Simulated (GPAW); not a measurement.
## NdH2 in GPAW: convergence with plane-wave cutoff (eV)

Input of the first run (plane-wave cutoff (eV) 300); the others differ in this setting and in those tied to it:

File run.py:

```python
from ase import Atoms
from ase.dft.bandgap import bandgap
from ase.io import write
from ase.units import GPa
from gpaw import GPAW, PW

atoms = Atoms(['Nd', 'H', 'H'],
              cell=[[0.0, 2.735, 2.735],
                    [2.735, 0.0, 2.735],
                    [2.735, 2.735, 0.0]],
              scaled_positions=[[0.0, 0.0, 0.0],
                                [0.75, 0.75, 0.75],
                                [0.25, 0.25, 0.25]],
              pbc=True)
atoms.set_initial_magnetic_moments([3.0, 0.0, 0.0])

calc = GPAW(mode=PW(300),
            xc='MGGA_X_R2SCAN+MGGA_C_R2SCAN',
            kpts={'size': (6, 6, 6), 'gamma': True},
            occupations={'name': 'fermi-dirac', 'width': 0.05},
            nbands=21,
            convergence={'density': 1e-05, 'energy': 1e-05},
            maxiter=100,
            txt='gpaw.txt')
atoms.calc = calc
energy = atoms.get_potential_energy()
forces = atoms.get_forces()
stress = atoms.get_stress()
calc.write('gs.gpw')
write('result.traj', atoms)
print(f'Energy: {energy:.6f} eV')
print('Forces (eV/A):')
print(forces.round(4))
print('Stress (GPa):', (stress / GPa).round(3))
print('Moments:', calc.get_magnetic_moments().round(3))
print('Fermi level:', round(calc.get_fermi_level(), 4), 'eV')
print(f'Gap: {bandgap(calc)[0]:.4f} eV, direct: {bandgap(calc, direct=True)[0]:.4f} eV')
```

Potentials or basis: GPAW PAW data sets (gpaw-data 1.2.1), pw.

Command:

```console
$ OMP_NUM_THREADS=1 python run.py
```

Hardware: 1 thread of Arm Neoverse V1, with other jobs on the host.

```csv
plane-wave cutoff (eV),"energy less the tightest run, at zero smearing (meV/atom)",pressure (GPa),largest site moment (μB),SCF cycles,CPU time (s),peak memory (GiB)
300,107.22,0.55,3.22,15,38,0.9
350,75.38,0.44,3.23,16,71,0.91
400,46.85,0.44,3.24,16,75,0.91
500,13.30,1.68,3.25,16,65,0.92
600,7.33,2.04,3.25,16,140,0.94
700,3.41,2.03,3.25,16,130,0.95
800,1.19,2.18,3.25,16,200,0.98
1000,0.53,2.18,3.25,16,270,1
1200,0.00,2.22,3.25,16,230,1.1
```

Against the tightest run, the energy stays within 1 meV/atom from 1000 on; the pressure stays within 0.1 GPa from 800 on; the largest site moment stays within 0.02 μB from 400 on. The tightest run that finished is the yardstick and may itself not be fully converged.

Caveat, for the tightest run too: one-centre terms of the f shell are cut off; the magnetic or orbital state may not be the lowest; the PAW data sets were made with another functional, which shifts forces and pressure a little; spin-orbit coupling is left out, which moves the levels of the heavy elements; without U or exact exchange the f levels are misplaced, which can close gaps and shift moments and volumes. The state reached can hang on the start; a lower one may exist.
